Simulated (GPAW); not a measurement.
# TiPd (P4/mmm) in GPAW: notebook, part 2 of 3

GPAW 26.7.0. Earlier steps stand in the parts before.

## 3. Relaxation of cell and atoms, PBEsol, target pressure 2 GPa, at which the enthalpy is minimised

Contents of run.py:

```python
from ase import Atoms
from ase.filters import FrechetCellFilter
from ase.io import write
from ase.optimize import BFGS
from ase.units import GPa
from gpaw import GPAW, PW, setup_paths

setup_paths.insert(0, '.')

atoms = Atoms(['Pd', 'Ti'],
              cell=[[2.81470904, 0.0, 0.0],
                    [0.0, 2.81470904, 0.0],
                    [0.0, 0.0, 3.86576424]],
              scaled_positions=[[0.5, 0.5, 0.5],
                                [0.0, 0.0, 0.0]],
              pbc=True)

calc = GPAW(mode=PW(600),
            xc='PBEsol',
            kpts={'size': (8, 8, 6), 'gamma': True},
            occupations={'name': 'fermi-dirac', 'width': 0.05},
            nbands=27,
            convergence={'density': 1e-05, 'forces': 0.0001},
            maxiter=150,
            txt='gpaw.txt')
atoms.calc = calc
opt = BFGS(FrechetCellFilter(atoms, scalar_pressure=2 * GPa), trajectory='relax.traj', logfile='-')
done = opt.run(fmax=0.02, steps=60)
calc.write('gs.gpw')
write('result.traj', atoms)
print('Converged:', done)
print('Cell:', atoms.cell.cellpar().round(4))
print('Volume:', round(atoms.get_volume(), 4))
print(atoms.get_scaled_positions().round(5))
```

Potentials or basis: PAW data sets generated in the run's folder for this functional, pw.

Command:

```console
gpaw-setup -f PBEsol Pd Ti
OMP_NUM_THREADS=1 python run.py
```

gpaw.txt:

```text
__  _  _
 | _ |_)|_||  |
 |__||  | ||/\| - 26.7.0

Input parameters:
  mode=PW(ecut=600.0),
  convergence={'density': 1e-05, 'forces': 0.0001},
  kpts=MonkhorstPack(size=(8, 8, 6), gamma=True),
  maxiter=150,
  nbands=27,
  occupations=Occupations(name='fermi-dirac', width=0.05),
  xc=XC(name='PBEsol')

Diagonalizing LCAO Hamiltonian
Converting LCAO to pw mode
   .------.
  /|      |
 * |      |
 | | Pd   |
 | |      |
 | .------.
 |/      /
 Ti-----*

Atoms  # Å, Bohr magnetons
|   | symbol |        x |        y |        z |    initial magnetic moments |
|---|--------|----------|----------|----------|-----------------------------|
| 0 |     Pd | 1.407355 | 1.407355 | 1.932882 | ( 0.0000,  0.0000,  0.0000) |
| 1 |     Ti | 0.000000 | 0.000000 | 0.000000 | ( 0.0000,  0.0000,  0.0000) |

Unit cell  # Å
| periodic |        x |        y |        z |  lengths |    angles |
|----------|----------|----------|----------|----------|-----------|
|      yes | 2.814709 | 0.000000 | 0.000000 | 2.814709 | 90.000000 |
|      yes | 0.000000 | 2.814709 | 0.000000 | 2.814709 | 90.000000 |
|      yes | 0.000000 | 0.000000 | 3.865764 | 3.865764 | 90.000000 |

Number of symmetries: 16
Symmetry operations  # r_c * U_cc + t_c -> r_c
|    | kind |            matrix            |
|----|------|------------------------------|
|  0 |  E   |  1, 0, 0,  0, 1, 0,  0, 0, 1 |
|  1 |  σ   |  1, 0, 0,  0, 1, 0,  0, 0,-1 |
[... 506 lines left out ...]
|  8 |  C4  |  0,-1, 0,  1, 0, 0,  0, 0, 1 |
[... 199 lines left out ...]
No gap
No difference between direct/indirect transitions

Stress tensor  # eV/Ang^3
|         x |         y |         z |
|-----------|-----------|-----------|
| -0.014343 |  0.000000 |  0.000000 |
|  0.000000 | -0.014343 |  0.000000 |
|  0.000000 |  0.000000 | -0.012416 |

Forces  # eV/Ang
|       x |       y |       z |
|---------|---------|---------|
| 0.00000 | 0.00000 | 0.00000 |  # Pd   0
| 0.00000 | 0.00000 | 0.00000 |  # Ti   1

Interpolating wave functions to new cell

           Pd

       Ti

Atoms  # Å, Bohr magnetons
|   | symbol |         x |         y |        z |    initial magnetic moments |
|---|--------|-----------|-----------|----------|-----------------------------|
| 0 |     Pd |  1.392712 |  1.392712 | 1.908244 | ( 0.0000,  0.0000,  0.0000) |
| 1 |     Ti | -0.000000 | -0.000000 | 0.000000 | ( 0.0000,  0.0000,  0.0000) |

Unit cell  # Å
| periodic |        x |         y |         z |  lengths |    angles |
|----------|----------|-----------|-----------|----------|-----------|
|      yes | 2.785424 | -0.000000 | -0.000000 | 2.785424 | 90.000000 |
|      yes | 0.000000 |  2.785424 |  0.000000 | 2.785424 | 90.000000 |
|      yes | 0.000000 |  0.000000 |  3.816488 | 3.816488 | 90.000000 |

Number of symmetries: 16
Symmetry operations  # r_c * U_cc + t_c -> r_c
|    | kind |            matrix            |
|----|------|------------------------------|
|  0 |  E   |  1, 0, 0,  0, 1, 0,  0, 0, 1 |
|  1 |  σ   |  1, 0, 0,  0, 1, 0,  0, 0,-1 |
|  2 |  σ   |  1, 0, 0,  0,-1, 0,  0, 0, 1 |
|  3 |  C2  |  1, 0, 0,  0,-1, 0,  0, 0,-1 |
|  4 |  σ   |  0, 1, 0,  1, 0, 0,  0, 0, 1 |
|  5 |  C2  |  0, 1, 0,  1, 0, 0,  0, 0,-1 |
|  6 |  C4  |  0, 1, 0, -1, 0, 0,  0, 0, 1 |
|  7 |  S4  |  0, 1, 0, -1, 0, 0,  0, 0,-1 |
|  8 |  C4  |  0,-1, 0,  1, 0, 0,  0, 0, 1 |
[... 196 lines left out ...]
No gap
No difference between direct/indirect transitions

Stress tensor  # eV/Ang^3
|         x |         y |         z |
|-----------|-----------|-----------|
| -0.013196 | -0.000000 |  0.000000 |
| -0.000000 | -0.013196 |  0.000000 |
|  0.000000 |  0.000000 | -0.011238 |

Forces  # eV/Ang
|       x |       y |       z |
|---------|---------|---------|
| 0.00000 | 0.00000 | 0.00000 |  # Pd   0
| 0.00000 | 0.00000 | 0.00000 |  # Ti   1

# Writing to gs.gpw (mode='')
```

stdout:

```text
Step          Energy          fmax
BFGS:    0      -12.493138        0.618712
BFGS:    1      -12.502925        0.413938
BFGS:    2      -12.508726        0.027503
BFGS:    3      -12.508854        0.018436
Converged: True
Cell: [ 2.7854  2.7854  3.8165 90.     90.     90.    ]
Volume: 29.6105
[[0.5 0.5 0.5]
 [0.  0.  0. ]]
```

Run time: 2 min. Hardware: 1 thread of Intel Xeon Platinum 8259CL at 2.50GHz (Skylake/Cascade Lake), shared host; peak memory 0.27 GiB.

What came out:

```
Free energy                                            : -12.8785 eV
Relaxed volume                                         : 14.81 Å³/atom
Relaxed cell                                           : a = 2.785 Å, b = 2.785 Å, c = 3.816 Å, α = 90.00°, β = 90.00°, γ = 90.00°
Space group after relaxing (to 0.05 Å)                 : P4/mmm (No. 123)
Energy change on relaxing (the enthalpy is what falls) : -1.7 meV/atom
Ionic steps                                            : 4
Pressure after relaxing                                : 2.0 GPa
Band gap on the k mesh                                 : none (metal or under the smearing width)
```

Stress tensor (GPa, compression positive):
```
2.11 0.00 0.00
0.00 2.11 0.00
0.00 0.00 1.80
```

The path:
| step | energy change (eV) | largest force (eV/Å) | pressure (GPa) | volume (Å³) |
| --- | --- | --- | --- | --- |
| 1 | 0.0000 | 0.0000 | -3.81 | 30.63 |
| 2 | -0.0054 | 0.0000 | -1.86 | 30.26 |
| 3 | -0.0030 | 0.0000 | 2.19 | 29.58 |
| 4 | -0.0035 | 0.0000 | 2.01 | 29.61 |

Final structure:
```
CELL_PARAMETERS angstrom
2.78542 0.00000 0.00000
0.00000 2.78542 0.00000
0.00000 0.00000 3.81649
ATOMIC_POSITIONS crystal
Pd 0.50000 0.50000 0.50000
Ti 0.00000 0.00000 0.00000
```

Caveat: the real-space grid changes only in steps as the cell moves.

## 4. Relaxation of cell and atoms, PBEsol, target pressure 5 GPa, at which the enthalpy is minimised

run.py: that of step 3 with these lines changed.

```diff
@@ -26,3 +26,3 @@
 atoms.calc = calc
-opt = BFGS(FrechetCellFilter(atoms, scalar_pressure=2 * GPa), trajectory='relax.traj', logfile='-')
+opt = BFGS(FrechetCellFilter(atoms, scalar_pressure=5 * GPa), trajectory='relax.traj', logfile='-')
 done = opt.run(fmax=0.02, steps=60)
```

Command:

```console
gpaw-setup -f PBEsol Pd Ti
OMP_NUM_THREADS=1 python run.py
```

It took 2.1 min on 1 thread of Intel Xeon Platinum 8259CL at 2.50GHz (Skylake/Cascade Lake), shared host; peak memory 0.26 GiB.

Results (log left out):

```
Free energy                                            : -12.8670 eV
Relaxed volume                                         : 14.58 Å³/atom
Relaxed cell                                           : a = 2.771 Å, b = 2.771 Å, c = 3.798 Å, α = 90.00°, β = 90.00°, γ = 90.00°
Space group after relaxing (to 0.05 Å)                 : P4/mmm (No. 123)
Energy change on relaxing (the enthalpy is what falls) : +3.9 meV/atom
Ionic steps                                            : 4
Pressure after relaxing                                : 5.0 GPa
Band gap on the k mesh                                 : none (metal or under the smearing width)
```

Stress tensor (GPa, compression positive):
```
5.02 0.00 0.00
0.00 5.02 0.00
0.00 0.00 4.93
```

The path:
```tsv
step	energy change (eV)	largest force (eV/Å)	pressure (GPa)	volume (Å³)
1	0.0000	0.0000	-3.81	30.63
2	-0.0064	0.0000	-0.82	30.08
3	0.0099	0.0000	5.40	29.09
4	0.0077	0.0000	4.99	29.15
```

Final structure:
```
Pd Ti
1.0
     2.77067    0.00000    0.00000
     0.00000    2.77067    0.00000
     0.00000    0.00000    3.79779
Pd Ti
1 1
Direct
  0.50000 0.50000 0.50000
  0.00000 0.00000 0.00000
```

Levels at points of the mesh, in eV from the Fermi level:
```
           k point  band 10  band 11  band 12  band 13  band 14  band 15  band 16  band 17  band 18  band 19
(0.00, 0.00, 0.00)    -5.54    -3.10    -3.10    -1.95    -0.53     0.67     2.91     2.91     3.19     3.23
(0.00, 0.00, 0.50)    -4.34    -2.80    -2.80    -2.76    -1.88    -1.20     1.08     1.77     1.77     3.04
(0.50, 0.00, 0.00)    -4.22    -3.07    -2.84    -2.54    -0.93    -0.59     1.30     1.41     2.28     4.99
(0.50, 0.00, 0.50)    -3.40    -3.39    -3.05    -0.06     0.08     0.18     0.52     2.33     2.90     3.04
(0.50, 0.50, 0.00)    -5.17    -5.11    -0.92     0.46     2.46     2.46     2.59     2.59     2.74     4.09
(0.50, 0.50, 0.50)    -4.47    -2.58    -2.41    -1.19    -1.19    -0.92     2.14     4.09     8.90     8.90
```

Caveat: the real-space grid changes only in steps as the cell moves.

(Part 2 of 3 ends here.)
